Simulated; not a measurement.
**ZrS2: distorted cells**

Computed with an electronic-structure code, DFT PBE, scalar-relativistic, plane waves, PAW.

Plane waves to 420 eV, a k mesh through Γ of 9×9×6 on the computed 3-atom cell and Gaussian smearing (0.02 eV); no spin polarisation.

Reference cell:

```
CELL_PARAMETERS angstrom
3.63000 0.00000 0.00000
-1.81500 3.14367 0.00000
0.00000 0.00000 5.85000
ATOMIC_POSITIONS crystal
Zr 0.00000 0.00000 0.00000
S 0.33333 0.66667 0.24920
S 0.66667 0.33333 0.75080
```

Each variant moves atoms of this cell by the vectors given, if any (Å), and then applies a symmetric strain (tensor components, Cartesian axes). The reference cell isn't relaxed at this level. Energies are per atom at zero smearing, counted from the lowest variant. Pressure is positive in compression.

1. strain (xx yy zz yz xz xy, %) 1.84 1.84 -4.16 0.00 0.00 0.00; moves: S2 (0.000, 0.000, -0.184); S3 (0.000, 0.000, 0.184)
2. strain (xx yy zz yz xz xy, %) 6.95 6.95 -2.05 0.00 0.00 0.00; moves: S2 (0.000, 0.000, 0.306); S3 (0.000, 0.000, -0.306)
3. strain (xx yy zz yz xz xy, %) 3.33 3.33 0.33 0.00 0.00 0.00; moves: S2 (0.000, 0.000, 0.122); S3 (0.000, 0.000, -0.122)
4. no strain; moves: S3 (0.370, -0.062, 0.004)
5. strain (xx yy zz yz xz xy, %) 2.73 2.73 8.73 0.00 0.00 0.00; moves: S2 (0.000, 0.000, -0.037); S3 (0.000, 0.000, 0.037)
6. strain (xx yy zz yz xz xy, %) 0.74 0.74 2.24 0.00 0.00 0.00; moves: S2 (0.000, 0.000, -0.184); S3 (0.000, 0.000, 0.184)
7. strain (xx yy zz yz xz xy, %) 4.78 4.78 -4.22 0.00 0.00 0.00; moves: S2 (0.000, 0.000, 0.073); S3 (0.000, 0.000, -0.073)
8. strain (xx yy zz yz xz xy, %) 2.95 2.95 5.95 0.00 0.00 0.00; moves: S2 (0.000, 0.000, -0.073); S3 (0.000, 0.000, 0.073)
9. no strain; moves: S2 (-0.030, -0.009, -0.033)

```tsv
result	ΔE (meV/atom)	P (GPa)	largest force (eV/Å)	gap on mesh (eV)
A	55.5	-5.49	0.91	0.64
B	136.0	6.40	2.86	0.71
C	38.0	-6.00	1.18	0.91
D	89.3	10.55	1.87	1.35
E	105.8	-8.32	1.73	0.53
F	478.6	-14.91	3.16	0.21
G	8.6	3.98	0.45	0.87
H	182.7	14.15	2.52	1.28
I	0.0	-3.12	0.46	1.09
```

Problem. Which variant gave which result?

Solution. A is 7, B is 4, C is 5, D is 6, E is 3, F is 2, G is 9, H is 1, I is 8.

An odd mesh misses points on the zone edge, so a gap read on it can be too wide.

Timing: 9 timed runs behind this (PBE single point; inputs of 3 atoms) needed 9.4 to 60 s of wall time each (median 13 s), on one thread (processor not recorded). Launch command: `dft run input.yaml --threads 1 --pin off --max-ram 1331MiB --backend cpu --events-out ev --progress --plain --runs-dir out`. The program was a development build.
